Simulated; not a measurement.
Crystal: SiO2.

```xyz
6
Lattice="4.2332 0.0000 0.0000 0.0000 4.2332 0.0000 0.0000 0.0000 2.6935" Properties=species:S:1:pos:R:3 pbc="T T T"
Si    0.0000    0.0000    0.0000
Si    2.1166    2.1166    1.3467
O     3.4155    0.8177    1.3467
O     1.2989    1.2989    0.0000
O     0.8177    3.4155    1.3467
O     2.9343    2.9343    0.0000
```

The cell comes from a database or a generator and needn't be the stable form of this composition.

* Program: an electronic-structure code
* Task: relaxation of cell and atoms
* Functional: LDA
* Potentials or basis: built-in PAW
* Cutoff: 420 eV (not typed: the program's choice for these potentials)
* k mesh: 6 × 6 × 10
* Occupations: fermi-dirac, width 0.05 eV
* Spin: no spin polarisation

At the start: volume 8.04 Å³/atom.

Q: How do energy, volume and symmetry change on relaxing?

A: It ends after 8 steps and the volume is 7.66 Å³/atom (-4.8 %); space group P4_2/mnm (No. 136, to 0.05 Å).

Step by step:
| step | energy change (eV) | largest force (eV/Å) | volume (Å³) |
| --- | --- | --- | --- |
| 1 | 0.0000 | 0.1387 | 48.27 |
| 2 | -0.0773 | 0.0010 | 47.26 |
| 3 | -0.1195 | 0.0559 | 45.97 |
| 4 | -0.1191 | 0.0221 | 46.05 |
| 5 | -0.1192 | 0.0016 | 46.04 |
| 6 | -0.1036 | 0.0025 | 46.04 |
| 7 | -0.1046 | 0.0002 | 45.95 |
| 8 | -0.1039 | 0.0003 | 45.95 |

Final structure:
```
CELL_PARAMETERS angstrom
4.15497 0.00000 0.00000
0.00000 4.15497 0.00000
0.00000 0.00000 2.66148
ATOMIC_POSITIONS crystal
Si 0.00000 0.00000 0.00000
Si 0.50000 0.50000 0.50000
O 0.80558 0.19442 0.50000
O 0.30558 0.30558 0.00000
O 0.19442 0.80558 0.50000
O 0.69442 0.69442 0.00000
```

Caveat: the plane-wave basis is chosen anew once the cell has moved, so the energies of steps on either side of that aren't comparable; the pressure holds a Pulay correction of +1.4 GPa for the finite cutoff; the PAW data sets come from PBE, with cores solved anew for the run's functional, which leaves a small shift of forces and pressure.

Timing: the LDA cell relaxation behind this (6 atoms in its input) needed 17 s on 2 threads of Arm Neoverse V1, with a peak memory of 0.34 GiB. Command: `dft run input.yaml --threads 2 --pin off --max-ram 5632MiB --backend cpu --events-out ev --progress --plain --runs-dir out`. The host was shared with other jobs. The program was a development build.
